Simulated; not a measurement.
Trial structure of Nb2AlC, not yet relaxed:

```xyz
4
Lattice="-1.9446 1.9446 4.6488 1.9446 -1.9446 4.6488 1.9446 1.9446 -4.6488" Properties=species:S:1:pos:R:3 pbc="T T T"
Al    0.0000    0.0000    4.6488
Nb    0.0000    0.0000    1.6853
Nb    0.0000    0.0000    7.6123
C     0.0000    0.0000    0.0000
```

Computed with an electronic-structure code, DFT PBE, scalar-relativistic, plane waves, PAW. Settings: cutoff 420 eV, Γ-centred mesh 6×6×6 on the computed 4-atom cell, Gaussian smearing of 0.10 eV; no spin polarisation.

The zero of energy is the elements' standard structures at the same level; no fitted shifts are applied.

Question: What does a single point on this coarse mesh give?

Answer: The pressure is 17.3 GPa (the mean over three directions, positive in compression), the largest force is 10.19 eV/Å, and the energy is +1.26 eV/atom against the elements. The shortest distance is 1.69 Å.

Question: Is it a good guess?

Answer: A poor one: relaxing gains about 1.2 eV/atom (the start's value is from the coarse mesh, so the gain is rough) in 24 ionic steps and ends at +0.02 eV/atom on the finer mesh. The symmetry stays I4/mmm (No. 139). The volume per atom shrinks by 18.0 %, from 17.6 to 14.4 Å³. The shortest distance goes from 1.69 Å (Nb–C) to 2.10 Å (Al–C and Nb–C). The ratio c/a of the conventional cell changes by a factor of 1.85. Conventional cell: a = 2.963 Å, c = 13.134 Å. Al has 4 C at 2.10 Å, 4 Al at 2.96 Å and 8 Nb at 2.96 Å; Nb is surrounded by 1 C at 2.10 Å, 4 Nb at 2.96 Å, 4 Al at 2.96 Å and 4 Nb at 3.17 Å; C has 4 Al at 2.10 Å and 2 Nb at 2.10 Å.

The last run used a 22×22×22 mesh for its 4-atom cell and Gaussian smearing of 0.10 eV. The k mesh leaves some 4 meV/atom of noise in the energy of each metallic cell. The reference form of C is held partly by dispersion forces, which this level lacks. The relaxation can't lower the symmetry of the start, and the grade says only how near the guess is to its own end. A structure relaxed within its symmetry needn't be a true minimum. Another cell of Nb2AlC relaxed alike, in P6_3/mmc (a Materials Project cell), lies 0.57 eV/atom lower, so this cell isn't the stable form at this level.

Wall-clock times, where recorded: PBE single point (2 runs, 4 atoms), 1.6 to 6.4 s each; PBE cell relaxation (3 runs, 4 to 8 atoms), 30 s to 2.7 min each. They ran on one thread of Intel Xeon 6975P-C (Granite Rapids). Launch command: `dft run input.yaml --threads 1 --pin off --max-ram 2560MiB --backend cpu --events-out ev --progress --plain --runs-dir out`. This isn't a like-for-like benchmark. The hosts were shared with other jobs. The program was a development build.
